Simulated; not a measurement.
**Telling polymorphs of LiBH₄ apart by 11B**

Method: Kohn–Sham DFT, PBE, plane waves and PAW, scalar-relativistic, 420 eV cutoff. Q(11B) = 40.59 mb, I = 3/2. The cells come from the COD and the Materials Project (computed, not necessarily observed phases), with the atoms as given or relaxed (PBE, cell held). Spin–orbit coupling is left out.

Task: Rank the structures by their largest 11B |C_Q|, smallest first.
A. Pnma, 24 atoms in the cell run; B site: 4 H at 1.22 Å
B. P6_3mc, 12 atoms in the cell run; B site: 4 H at 1.22–1.23 Å

Result: B (0.117 MHz), A (0.186 MHz).

Of two timed runs behind this (inputs of 12 to 24 atoms), the shorter took 20 s of wall time and the longer 24 s, on one thread of Arm Neoverse V2. The hosts were shared, so the times are rough. The program was a development build.
